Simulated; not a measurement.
## An input for Li₃VH₁₆O₁₂

```yaml
crystal:
  lattice:
    - [5.982523, 0.0, 0.0]
    - [0.089336, 6.515959, 0.0]
    - [0.082495, 0.060991, 7.337006]
  atoms:
    - { symbol: Li, position: [0.600263, 0.733158, 0.064029] }
    - { symbol: Li, position: [0.003766, 0.23308, 0.356454] }
    - { symbol: Li, position: [0.502493, 0.120136, 0.5852] }
    - { symbol: V, position: [0.086411, 0.615372, 0.851892] }
    - { symbol: H, position: [0.353823, 0.58255, 0.312451] }
    - { symbol: H, position: [0.545083, 0.698539, 0.416941] }
    - { symbol: H, position: [0.550269, 0.118723, 0.980633] }
    - { symbol: H, position: [0.352204, 0.047406, 0.109404] }
    - { symbol: H, position: [0.043075, 0.611994, 0.454961] }
    - { symbol: H, position: [0.007008, 0.605379, 0.235196] }
    - { symbol: H, position: [0.050645, 0.195486, 0.017738] }
    - { symbol: H, position: [0.012853, 0.961513, 0.090101] }
    - { symbol: H, position: [0.114408, 0.978649, 0.601079] }
    - { symbol: H, position: [0.111506, 0.210447, 0.67361] }
    - { symbol: H, position: [0.617213, 0.150502, 0.265687] }
    - { symbol: H, position: [0.619724, 0.37412, 0.352116] }
    - { symbol: H, position: [0.497849, 0.406705, 0.832225] }
    - { symbol: H, position: [0.747313, 0.314334, 0.808058] }
    - { symbol: H, position: [0.499795, 0.758451, 0.711361] }
    - { symbol: H, position: [0.749853, 0.800762, 0.634889] }
    - { symbol: O, position: [0.014388, 0.745792, 0.651059] }
    - { symbol: O, position: [0.01514, 0.356343, 0.835616] }
    - { symbol: O, position: [0.374856, 0.632715, 0.882305] }
    - { symbol: O, position: [0.93327, 0.71901, 0.034207] }
    - { symbol: O, position: [0.517951, 0.612152, 0.306505] }
    - { symbol: O, position: [0.518188, 0.030314, 0.090848] }
    - { symbol: O, position: [0.077272, 0.531126, 0.340967] }
    - { symbol: O, position: [0.076579, 0.098196, 0.123393] }
    - { symbol: O, position: [0.167889, 0.121086, 0.570061] }
    - { symbol: O, position: [0.670729, 0.228718, 0.374966] }
    - { symbol: O, position: [0.584412, 0.276872, 0.802463] }
    - { symbol: O, position: [0.586081, 0.830418, 0.611203] }
kpoints:
  mp_grid: { grid: [4, 4, 3] }
scf:
  occupations: { method: fermi_dirac, width: 0.02 }
hamiltonian:
  xc: pbe
  pseudopotentials: { kind: nc }
  hubbard: { sites: [{ species: V, l: d, u_eff: 8.0 }], double_counting: fll }
output:
  forces: true
  stress: true
  populations: true
  efg:
    quadrupole_moments_barn: { Li: -0.0401, V: -0.052, H: 0.00285783, O: -0.02558 }
    contact_densities: true
accuracy: high
```

```sh
dft run input.yaml --threads 1 --pin off --max-ram 2560MiB --backend cpu --events-out ev --progress --plain --runs-dir out
```

Task: Does this calculation finish, and if not, why?

Result: The program refused the input. The program says:

```
Error: output.efg without hamiltonian.pseudopotentials.kind: paw|paw_fr|all_electron or hamiltonian.pseudopotentials.kind: all_electron — the all-electron EFG reconstruction needs the PAW one-centre densities; drop the efg request, or set kind: paw (paw_fr under spin-orbit coupling) (under a functional that reads the kinetic-energy density, kind: paw is refused in some combinations and carries risks of its own in the rest: see hamiltonian.xc for the refusals and hamiltonian.pseudopotentials.kind for the risks, both in the input reference; kind: paw is refused beside gw.static_remainder)
```

Against a sound input the change was `hamiltonian.pseudopotentials`: {kind: paw} → {kind: nc}; `accuracy`: not typed → high; `hamiltonian.hubbard`: not typed → {sites: [{species: V, l: d, u_eff: 8.0}], double_counting: fll}. The message points to `hamiltonian.pseudopotentials`.

With the sound settings the run converges and gives V_zz (10²¹ V/m²) Li1 -0.077 (η 0.55), Li2 -0.062 (η 0.85), Li3 0.044 (η 0.89), V -1.14 (η 0.92), H5 2.77 (η 0.12), H6 2.68 (η 0.13), among others; a site carries the number of its first atom in the input. The largest force is 0.8 eV/Å, so the atoms aren't at the calculated equilibrium and relaxing them would move these values. With these PAW files V_zz is typically within 2 to 3 % of all-electron values, but misses above 10 % occur on Li. The lattice is static: at room temperature water may turn and average the couplings of its hydrogen.
